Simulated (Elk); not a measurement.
# Turning relativity up and down in LaMg

```yaml
crystal:
  lattice:
    - [3.96500, 0.00000, 0.00000]
    - [0.00000, 3.96500, 0.00000]
    - [0.00000, 0.00000, 3.96500]
  atoms:
    - { symbol: La, position: [0.50000, 0.50000, 0.50000] }
    - { symbol: Mg, position: [0.00000, 0.00000, 0.00000] }
```

The cell is entry 9008820 of the Crystallography Open Database, unrelaxed.

All numbers are LDA results (scalar-relativistic) from Elk 11.2.3 (with local patches), with a Γ-centred 8×8×8 k mesh, Fermi–Dirac smearing of 0.054 eV, R·Kmax = 7.5, lmax = 8, sphere radii La 3.08, Mg 2.42 bohr, no spin polarisation. Methods: all-electron APW+lo with Dirac cores.

Spin–orbit coupling is left out of the bands (the Dirac cores keep it), which matters for the heavy atoms. Elk's basis wasn't converged run by run.

The speed of light is multiplied by the factor in the first column at a fixed cell: 100 is the non-relativistic limit, and factors under 1 make relativity stronger than in nature. Core levels are depths below the Fermi level (valence top where gapped); d and s states are counted within 12 eV under the Fermi level.

```csv
c/c0,"N(EF), interpolated DOS (states/eV/atom)",La 4s (eV),La 4p splitting (eV),centre of filled d (eV),filled s in the sphere (e),"sphere electrons − Z, La"
1,1.12,259.0,17.22,-1.03,0.19,-1.881
1.3,1.26,249.1,9.68,-0.99,0.17,-1.850
1.5,1.33,?,?,-0.98,0.16,-1.836
5,1.72,236.3,0.61,-0.96,0.15,?
100,1.76,235.4,0.00,-0.96,0.14,-1.784
```

Q: Fill in "La 4p splitting (eV)" for the row "1.5".

A: 7.14.

Q: Give the missing entry: row "1.5", column "La 4s (eV)".

A: 245.6.

Q: What belongs in the row "5", column "sphere electrons − Z, La"?

A: -1.789.

Q: How does the La 4p splitting scale with c?

A: From c/c0 = 1 to 5 it falls from 17.22 to 0.61 eV, a power of c^-2.07. First-order theory gives c^−2, which holds well here.

Time and hardware: 5 timed runs behind this (inputs of 2 atoms) took 20 to 30 s of wall time each (median 28 s), on one thread of AMD EPYC 7R43 (Zen 3). Launch command: `OMP_NUM_THREADS=1 elk`. The hosts were shared with other jobs.
